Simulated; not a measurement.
# In (Im-3m): a series of runs, part 2 of 2

The steps go on from the part before.

**8. Single point, PBEsol+D3(BJ), 26.15 Å³/atom (volume scaled by 0.98)**

input.yaml reads:

```yaml
crystal:
  lattice:
    - [-1.8698904617, 1.8698904617, 1.8698904617]
    - [1.8698904617, -1.8698904617, 1.8698904617]
    - [1.8698904617, 1.8698904617, -1.8698904617]
  atoms:
    - { symbol: In, position_ang: [0.0, 0.0, 0.0] }
hamiltonian:
  xc: pbesol
  pseudopotentials: { kind: paw }
  dispersion: d3bj
kpoints:
  mp_grid: { grid: [10, 10, 10] }
scf:
  occupations: { method: cold, width: 0.05 }
output:
  forces: true
  stress: true
  eigenvalues: true
```

Run with:

```
dft run input.yaml --threads 1 --pin off --max-ram 2560MiB --backend cpu --events-out ev --progress --plain --runs-dir out
```

Wall time 0.8 s (1 thread of Arm Neoverse V2, shared host); peak memory 0.27 GiB.

Results (log left out):

* Free energy: -5525.7554 eV
* Pressure: -3.0 GPa
* Band gap on the k mesh: none (metal or under the smearing width)

Caveat: pairwise dispersion overbinds metals, which lowers pressure and volume; the PAW data sets come from PBE, with cores solved anew for the run's functional, which leaves a small shift of forces and pressure.

**9. Single point, PBEsol+D3(BJ), 26.69 Å³/atom**

input.yaml reads:

```yaml
crystal:
  lattice:
    - [-1.88252524, 1.88252524, 1.88252524]
    - [1.88252524, -1.88252524, 1.88252524]
    - [1.88252524, 1.88252524, -1.88252524]
  atoms:
    - { symbol: In, position_ang: [0.0, 0.0, 0.0] }
hamiltonian:
  xc: pbesol
  pseudopotentials: { kind: paw }
  dispersion: d3bj
kpoints:
  mp_grid: { grid: [10, 10, 10] }
scf:
  occupations: { method: cold, width: 0.05 }
output:
  forces: true
  stress: true
  eigenvalues: true
  write_density: true
  write_potential: true
  elf: true
  volumetric_format: npy
```

Potentials or basis: built-in PAW.

Run with:

```
dft run input.yaml --threads 1 --pin off --max-ram 2560MiB --backend cpu --events-out ev --progress --plain --runs-dir out
```

Wall time 1.1 s (1 thread of Arm Neoverse V2, shared host); peak memory 0.27 GiB.

Results (log left out):

| Property | Result |
| --- | --- |
| Free energy | -5525.7446 eV |
| Pressure | -3.5 GPa |
| Band gap on the k mesh | none (metal or under the smearing width) |

Caveat: pairwise dispersion overbinds metals, which lowers pressure and volume; the PAW data sets come from PBE, with cores solved anew for the run's functional, which leaves a small shift of forces and pressure.

**10. Single point, PBEsol+D3(BJ), 27.22 Å³/atom (volume scaled by 1.02)**

Edit input.yaml of step 9 so:

```diff
@@ -2,5 +2,5 @@
   lattice:
-    - [-1.88252524, 1.88252524, 1.88252524]
-    - [1.88252524, -1.88252524, 1.88252524]
-    - [1.88252524, 1.88252524, -1.88252524]
+    - [-1.8949926579, 1.8949926579, 1.8949926579]
+    - [1.8949926579, -1.8949926579, 1.8949926579]
+    - [1.8949926579, 1.8949926579, -1.8949926579]
   atoms:
```

Run with:

```
dft run input.yaml --threads 1 --pin off --max-ram 2560MiB --backend cpu --events-out ev --progress --plain --runs-dir out
```

Run time: 1.1 s. Hardware: 1 thread of Arm Neoverse V2, shared host; peak memory 0.27 GiB.

It converged, with:

| Quantity | Value |
| --- | --- |
| Free energy | -5525.7321 eV |
| Pressure | -4.0 GPa |
| Band gap on the k mesh | none (metal or under the smearing width) |

Caveat: pairwise dispersion overbinds metals, which lowers pressure and volume; the PAW data sets come from PBE, with cores solved anew for the run's functional, which leaves a small shift of forces and pressure.

**11. Single point, PBEsol+D3(BJ), 27.75 Å³/atom (volume scaled by 1.04)**

input.yaml reads:

```yaml
crystal:
  lattice:
    - [-1.9072981498, 1.9072981498, 1.9072981498]
    - [1.9072981498, -1.9072981498, 1.9072981498]
    - [1.9072981498, 1.9072981498, -1.9072981498]
  atoms:
    - { symbol: In, position_ang: [0.0, 0.0, 0.0] }
hamiltonian:
  xc: pbesol
  pseudopotentials: { kind: paw }
  dispersion: d3bj
kpoints:
  mp_grid: { grid: [10, 10, 10] }
scf:
  occupations: { method: cold, width: 0.05 }
output:
  forces: true
  stress: true
  eigenvalues: true
```

Run with:

```
dft run input.yaml --threads 1 --pin off --max-ram 2560MiB --backend cpu --events-out ev --progress --plain --runs-dir out
```

Run time: 0.81 s. Hardware: 1 thread of Arm Neoverse V2, shared host; peak memory 0.27 GiB.

It converged, with:

```yaml
Free_energy: -5525.7178 eV
Pressure: -4.5 GPa
Band_gap_on_the_k_mesh: none (metal or under the smearing width)
```

Caveat: pairwise dispersion overbinds metals, which lowers pressure and volume; the PAW data sets come from PBE, with cores solved anew for the run's functional, which leaves a small shift of forces and pressure.

**12. Single point, PBEsol+D3(BJ), 28.29 Å³/atom (volume scaled by 1.06)**

Edit input.yaml of step 11 so:

```diff
@@ -2,5 +2,5 @@
   lattice:
-    - [-1.9072981498, 1.9072981498, 1.9072981498]
-    - [1.9072981498, -1.9072981498, 1.9072981498]
-    - [1.9072981498, 1.9072981498, -1.9072981498]
+    - [-1.9194468732, 1.9194468732, 1.9194468732]
+    - [1.9194468732, -1.9194468732, 1.9194468732]
+    - [1.9194468732, 1.9194468732, -1.9194468732]
   atoms:
```

Potentials or basis: built-in PAW.

Run with:

```
dft run input.yaml --threads 1 --pin off --max-ram 2560MiB --backend cpu --events-out ev --progress --plain --runs-dir out
```

Run time: 0.81 s. Hardware: 1 thread of Arm Neoverse V2, shared host; peak memory 0.27 GiB.

It converged, with:

```yaml
Free_energy: -5525.7019 eV
Pressure: -5.0 GPa
Band_gap_on_the_k_mesh: none (metal or under the smearing width)
```

Caveat: pairwise dispersion overbinds metals, which lowers pressure and volume; the PAW data sets come from PBE, with cores solved anew for the run's functional, which leaves a small shift of forces and pressure.

**13. Equation of state, PBEsol+D3(BJ)**

This step only gathers the single runs of the series.

What came out:

```
Equilibrium volume : 24.03 Å³/atom (rough: see the caveat)
Bulk modulus       : 40 GPa (rough)
```

Energy against volume, from the lowest point:
```
volume (Å³/atom)  energy (meV/atom)
          25.085               0.00
          25.618               6.36
          26.152              15.18
          26.686              25.94
          27.220              38.47
          27.753              52.72
          28.287              68.63
```

Caveat: the minimum lies near or beyond the end of the volumes run.

**14. Overview**

| task | level | potentials or basis | spin | k mesh | cutoff (eV) | smearing | driver | eos | other keys | gap on the mesh (eV) | pressure (GPa) |
| --- | --- | --- | --- | --- | --- | --- | --- | --- | --- | --- | --- |
| density of states | SVWN5 | built-in PAW | collinear, zero start | 12 × 12 × 12 | 420 | tetrahedron | chain | - | magnetization = spin_polarized True; scf.occupations.width = left out; | none | -2.7 |
| projected density of states | r2SCAN0+D3(BJ)+ATM | built-in PAW | off | 7 × 7 × 7 | 500 | gaussian 0.02 eV | chain | - | magnetization = left out | none | -1.9 |
| equation of state | r2SCAN+rVV10 | built-in PAW earlier set | off | 10 × 10 × 10 | 870 | fermi-dirac 0.15 eV | calculator | sjeos | - | - | - |
| projected density of states | r2SCAN | PseudoDojo standard (PBEsol files) | SOC, no magnetisation | 10 × 10 × 10 | 952 | cold 0.15 eV | - | - | basis.ecutrho_ratio = 8; hamiltonian.xc = r2scan | none | -0.4 |
| equation of state | PBEsol+D3(BJ) | built-in PAW | off | 10 × 10 × 10 | 420 | cold 0.05 eV | - | - | - | - | - |

Alike in all rows: cell as given.

Caveats: the PAW data sets were made with another functional, which shifts forces and pressure a little (some runs); the thresholds are loose for stress (some runs); with tetrahedron occupations forces and stress needn't match the slope of the energy (some runs); the starting moments weren't kept (some runs); pairwise dispersion overbinds metals, which lowers pressure and volume (some runs); the meta-GGA runs on potentials made for a GGA (some runs); the potentials were made for another functional, which shifts forces and pressure (some runs).

Absolute energies hang on the potentials; compare differences alone.
